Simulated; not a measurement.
This script for a convergence test of the k-point mesh of SrMoO3, space group Pm-3m with the Python package of the program (0.2.0) holds a mistake.

`kconv.py`:
```python
"""Convergence of SrMoO3 with the k-point mesh."""

from dataclasses import dataclass

import dft as az


@dataclass
class Options:
    cutoff_ev: int = 470
    xc: str = "pbesol"
    width_ev: float = 0.1
    level: str = "mp2"


settings = Options()

crystal = (
    az.Lattice.of([4.080579, 0.0, 0.0], [0.0, 4.080579, 0.0], [0.0, 0.0, 4.080579])
    .atom("Sr", [0.5, 0.5, 0.5])
    .atom("Mo", [0.0, 0.0, 0.0])
    .atom("O", [0.5, 0.0, 0.0])
    .atom("O", [0.0, 0.5, 0.0])
    .atom("O", [0.0, 0.0, 0.5])
)

calc = (
    crystal.calculation()
    .basis(settings.cutoff_ev)
    .functional(settings.xc)
    .occupations(az.OccupationsMethod.COLD, width=settings.width_ev)
    .correlation(settings.level)
    .stress()
)

rows = []
for value in [(2, 2, 2), (3, 3, 3), (4, 4, 4), (5, 5, 5), (6, 6, 6), (7, 7, 7)]:
    data = calc.kpoints(*value).run().report
    rows.append((value, data["free_energy_ev"] / len(data["lattice"]["sites"]), data["n_iterations"], sum(data["stress_gpa"][i][i] for i in range(3)) / 3, data["n_kpoints"]))

print("        mesh   F/atom (eV)    iterations       P (GPa)      k-points")
for row in rows:
    print(f"{str(row[0]):>12s}  {row[1]:12.5f}  {row[2]:12d}  {row[3]:12.3f}  {row[4]:12d}")

# the last row is the reference
for row in rows[:-1]:
    shift = 1000 * (row[1] - rows[-1][1])
    print(f"{row[0]}: {shift:+.2f} meV/atom" + ("  (within 2 meV)" if abs(shift) < 2 else ""))
```

Running `python kconv.py` prints:
```text
Traceback (most recent call last):
  File "kconv.py", line 38, in <module>
    data = calc.kpoints(*value).run().report
           ~~~~~~~~~~~~~~~~~~~~~~~~^^
  ...
dft.RefusalError: invalid value for `correlation`: it needs basis.gaussian or hamiltonian.integrals
```
(Library frames cut from the traceback.)

What is wrong, and how is it mended?

The fault: a wavefunction method is asked of a plane-wave crystal. The change:

```diff
--- before
+++ after
@@ -12,3 +12,2 @@
     width_ev: float = 0.1
-    level: str = "mp2"
 
@@ -31,3 +30,2 @@
     .occupations(az.OccupationsMethod.COLD, width=settings.width_ev)
-    .correlation(settings.level)
     .stress()
```

After the fix:

```console
$ python kconv.py
        mesh   F/atom (eV)    iterations       P (GPa)      k-points
   (2, 2, 2)   -2015.32880             6       -16.313             4
   (3, 3, 3)   -2015.25140             6       -14.042             4
   (4, 4, 4)   -2015.32110             7       -15.377            10
   (5, 5, 5)   -2015.35169             6       -16.008            10
   (6, 6, 6)   -2015.33377             7       -15.509            20
   (7, 7, 7)   -2015.33309             7       -15.560            20
(2, 2, 2): +4.30 meV/atom
(3, 3, 3): +81.70 meV/atom
(4, 4, 4): +12.00 meV/atom
(5, 5, 5): -18.60 meV/atom
(6, 6, 6): -0.67 meV/atom  (within 2 meV)
```

Spin is left out of this run. Pressure is positive in compression. At these settings the cell as given stands under about -16 GPa, so it isn't at this functional's equilibrium volume. This cell is a computed structure, which may not be the phase found in nature. Shifts are counted from the finest mesh, which is itself no proven limit. Timing: 10 s on 1 thread of Arm Neoverse V1 (shared host), peak memory 0.4 GiB.

(Lines on the test bed's own set-up are left out of the output.)
